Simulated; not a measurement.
Crystal: LuSb.

```
Lu Sb
1.0
     0.00000    3.03933    3.03933
     3.03933    0.00000    3.03933
     3.03933    3.03933    0.00000
Lu Sb
1 1
Direct
  0.00000 0.00000 0.00000
  0.50000 0.50000 0.50000
```

The cell is a database's computed one.

Program: an electronic-structure code. Alike in all runs: potentials or basis all-electron LAPW, scalar-relativistic; no spin polarisation; cell as given; k mesh 8 × 8 × 8; cutoff (eV) 221; smearing fermi-dirac 0.05 eV; basis error allowed 0.001 eV/atom.

**Question.** Order these runs on this cell by their pressure, lowest first.
A. level BLYP
B. level PBEsol
C. level r2SCAN
D. level LDA

**Answer.** D (-4.6 GPa), B (-2.5 GPa), C (-0.1 GPa), A (3.7 GPa).

Runs at the PBE level aren't shown here.

Run times: 4 timed runs behind this (inputs of 2 atoms) took 12 to 21 s of wall time each, on one thread of various Arm Neoverse and Intel Xeon processors. The hosts were shared, and the program was a development build.
